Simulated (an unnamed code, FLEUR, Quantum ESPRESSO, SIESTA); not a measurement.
## CrSBr: programs and potentials compared

```
Br Cr S
1.0
     3.54046    0.00000    0.00000
     0.00000    4.75547    0.00000
     0.00000    0.00000    8.39404
Br Cr S
2 2 2
Cartesian
  1.7702 2.3777 2.8040
  0.0000 0.0000 5.5901
  0.0000 2.3777 1.0178
  1.7702 0.0000 7.3762
  0.0000 0.0000 0.5918
  1.7702 2.3777 7.8023
```

The cell is a database's computed one, not the measured one.

Alike in all runs: task band structure; functional PBEsol; k mesh 8 × 6 × 3; occupations fermi-dirac, width 0.05 eV; collinear spin, ferromagnetic start; no spin-orbit coupling. Pressure is positive in compression and, in plane waves, holds the error of the finite cutoff. Gaps are the smaller of the mesh's and the band path's.

| program and potentials | plane-wave cutoff (eV) | notes | band gap (eV) | pressure (GPa) | net moment per atom (μB) | largest force (eV/Å) |
| --- | --- | --- | --- | --- | --- | --- |
| FLEUR, all-electron, FLAPW | - | - | 0.25 | - | 1.00 | - |
| Quantum ESPRESSO, GBRV 1.5 PBEsol | 612 | - | 0.19 | -2.84 | 1.00 | 0.341 |
| SIESTA, files PseudoDojo sr-pbesol-0.4.1-standard, DZP (energy shift 0.003 Ry; two zetas on semicore shells) | - | atomic basis | 0.16 | -2.70 | 1.00 | 0.247 |
| unnamed code, all-electron LAPW, scalar-relativistic | - | - | ? | ? | ? | ? |

Estimate from the other rows what the run with the unnamed code, all-electron LAPW, scalar-relativistic gave.

Band gap 0.27 eV; pressure -2.89 GPa; net moment per atom 1.00 μB; largest force 0.340 eV/Å. The other rows, which needn't bracket it: band gap 0.16 to 0.25; pressure -2.84 to -2.70; net moment per atom 1.00; largest force 0.247 to 0.341.

Wall times with 6 atoms in the input: PBEsol band structure in the unnamed code, 82 s on 4 threads. The hosts were shared, and the unnamed code was a development build. Quantum ESPRESSO was version 7.5.
